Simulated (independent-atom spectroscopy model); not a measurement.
CsFe₂S₃: electron backscattering and penetration

Material: CsFe₂S₃, density 3.745 g/cm³ (from a cell in the Crystallography Open Database). Monte Carlo simulation with 6000 electron tracks, free-atom Dirac elastic cross sections and the Joy-Luo stopping power; no straggling, secondaries or channelling.

Beam tilt 60° from the normal.

| beam (keV) | backscatter coefficient | mean exit energy / beam energy | depth holding 99 % of tracks (nm) | median deposition depth (nm) | radius holding 90 % of exits (nm) |
| --- | --- | --- | --- | --- | --- |
| 15 | 0.51 | 0.77 | 1400 | 360 | 840 |
| 20 | 0.50 | 0.78 | 2200 | 590 | 1400 |
| 50 | 0.52 | 0.79 | 10000 | 2800 | 6300 |

Run: 2.6 s of CPU time on 1 thread of Intel(R) Xeon(R) Processor @ 2.60GHz (shared host), peak memory 0.87 GiB.
